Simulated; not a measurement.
Geometry optimisation: input, command and trajectory.

```yaml
crystal:
  lattice:
    - [2.2785, 1.3154925883, 13.958]
    - [-2.2785, 1.3154925883, 13.958]
    - [0.0, -2.6309851767, 13.958]
  atoms:
    - { symbol: Pb, position: [0.0, 0.0, 0.0] }
    - { symbol: Pb, position: [0.5, 0.5, 0.5] }
    - { symbol: I, position: [0.123, 0.123, 0.123] }
    - { symbol: I, position: [0.877, 0.877, 0.877] }
    - { symbol: I, position: [0.289, 0.289, 0.289] }
    - { symbol: I, position: [0.711, 0.711, 0.711] }
basis:
  ecutwfc: 420
kpoints:
  mp_grid: { grid: [9, 9, 9] }
hamiltonian:
  xc: pbe
scf:
  occupations: { method: gaussian, width: 0.02 }
output:
  forces: true
  stress: true
  eigenvalues: true
  write_density: true
  write_potential: true
  elf: true
  volumetric_format: npy
relax:
  adjacent_minimum: "off"
  f_tol: 0.005
  max_steps: 80
  cell: { stress_tol: 0.05 }
```

```bash
dft run input.yaml --threads 1 --pin off --max-ram 2560MiB --backend cpu --events-out ev --progress --plain --runs-dir out
```

Computed with DFT PBE, scalar-relativistic, plane waves, PAW.

Of 7 frames 7 are shown, positions in Å and forces in eV/Å; the SCF threshold varies from step to step. Steps run on the plane waves of an earlier cell, with a Pulay correction in the pressure. The basis is chosen afresh for the last frame, the zero of the energies, and at times for earlier ones too; energy and pressure step there, also at an unchanged geometry.

```xyz
6
Lattice="2.2785 1.3155 13.9580 -2.2785 1.3155 13.9580 0.0000 -2.6310 13.9580" Properties=species:S:1:pos:R:3:forces:R:3 pbc="T T T" step=1 free_energy_over_end_meV_per_atom=24.26 pressure_GPa=1.89
Pb    0.0000    0.0000    0.0000    0.0000    0.0000    0.0000
Pb    0.0000    0.0000   20.9370    0.0000    0.0000    0.0000
I     0.0000    0.0000    5.1505    0.0000    0.0000   -0.2438
I     0.0000    0.0000   36.7235    0.0000    0.0000    0.2438
I     0.0000    0.0000   12.1016    0.0000    0.0000   -0.1385
I     0.0000    0.0000   29.7724    0.0000    0.0000    0.1385
6
Lattice="2.3408 1.3515 14.5340 -2.3408 1.3515 14.5340 0.0000 -2.7029 14.5340" Properties=species:S:1:pos:R:3:forces:R:3 pbc="T T T" step=2 free_energy_over_end_meV_per_atom=3.46 pressure_GPa=0.34
Pb    0.0000    0.0000    0.0000    0.0000    0.0000    0.0000
Pb    0.0000    0.0000   21.8010    0.0000    0.0000    0.0000
I     0.0000    0.0000    5.4308    0.0000    0.0000   -0.0281
I     0.0000    0.0000   38.1711    0.0000    0.0000    0.0281
I     0.0000    0.0000   12.7071    0.0000    0.0000   -0.0589
I     0.0000    0.0000   30.8948    0.0000    0.0000    0.0589
6
Lattice="2.3490 1.3562 14.7642 -2.3490 1.3562 14.7642 0.0000 -2.7124 14.7642" Properties=species:S:1:pos:R:3:forces:R:3 pbc="T T T" step=3 free_energy_over_end_meV_per_atom=1.96 pressure_GPa=0.04
Pb    0.0000    0.0000    0.0000    0.0000    0.0000    0.0000
Pb    0.0000    0.0000   22.1462    0.0000    0.0000    0.0000
I     0.0000    0.0000    5.5439    0.0000    0.0000   -0.0027
I     0.0000    0.0000   38.7486    0.0000    0.0000    0.0027
I     0.0000    0.0000   12.9203    0.0000    0.0000    0.0147
I     0.0000    0.0000   31.3721    0.0000    0.0000   -0.0147
6
Lattice="2.3470 1.3550 14.8959 -2.3470 1.3550 14.8959 0.0000 -2.7100 14.8959" Properties=species:S:1:pos:R:3:forces:R:3 pbc="T T T" step=4 free_energy_over_end_meV_per_atom=1.48 pressure_GPa=0.02
Pb    0.0000    0.0000    0.0000    0.0000    0.0000    0.0000
Pb    0.0000    0.0000   22.3439    0.0000    0.0000    0.0000
I     0.0000    0.0000    5.6035    0.0000    0.0000    0.0055
I     0.0000    0.0000   39.0843    0.0000    0.0000   -0.0055
I     0.0000    0.0000   13.0499    0.0000    0.0000    0.0097
I     0.0000    0.0000   31.6379    0.0000    0.0000   -0.0097
6
Lattice="2.3393 1.3506 15.3573 -2.3393 1.3506 15.3573 0.0000 -2.7012 15.3573" Properties=species:S:1:pos:R:3:forces:R:3 pbc="T T T" step=5 free_energy_over_end_meV_per_atom=0.74 pressure_GPa=0.02
Pb    0.0000    0.0000    0.0000    0.0000    0.0000    0.0000
Pb    0.0000    0.0000   23.0360    0.0000    0.0000    0.0000
I     0.0000    0.0000    5.8252    0.0000    0.0000   -0.0052
I     0.0000    0.0000   40.2467    0.0000    0.0000    0.0052
I     0.0000    0.0000   13.5020    0.0000    0.0000    0.0001
I     0.0000    0.0000   32.5699    0.0000    0.0000   -0.0001
6
Lattice="2.3387 1.3503 15.3991 -2.3387 1.3503 15.3991 0.0000 -2.7005 15.3991" Properties=species:S:1:pos:R:3:forces:R:3 pbc="T T T" step=6 free_energy_over_end_meV_per_atom=0.74 pressure_GPa=0.00
Pb    0.0000    0.0000    0.0000    0.0000    0.0000    0.0000
Pb    0.0000    0.0000   23.0986    0.0000    0.0000    0.0000
I     0.0000    0.0000    5.8434    0.0000    0.0000    0.0006
I     0.0000    0.0000   40.3538    0.0000    0.0000   -0.0006
I     0.0000    0.0000   13.5430    0.0000    0.0000   -0.0003
I     0.0000    0.0000   32.6541    0.0000    0.0000    0.0003
6
Lattice="2.3387 1.3503 15.3991 -2.3387 1.3503 15.3991 0.0000 -2.7005 15.3991" Properties=species:S:1:pos:R:3:forces:R:3 pbc="T T T" step=7 free_energy_over_end_meV_per_atom=0.00 pressure_GPa=0.02
Pb    0.0000    0.0000    0.0000    0.0000    0.0000    0.0000
Pb    0.0000    0.0000   23.0986    0.0000    0.0000    0.0000
I     0.0000    0.0000    5.8434    0.0000    0.0000    0.0006
I     0.0000    0.0000   40.3538    0.0000    0.0000   -0.0006
I     0.0000    0.0000   13.5430    0.0000    0.0000   -0.0003
I     0.0000    0.0000   32.6541    0.0000    0.0000    0.0003
```

The run took 12 min on 1 thread of Arm Neoverse V1, on a shared host, peak memory 1.1 GiB.

Spin–orbit coupling is left out, which can shift energies with elements as heavy as these. The cell holds layers, and where no dispersion correction was added their binding is poorly described.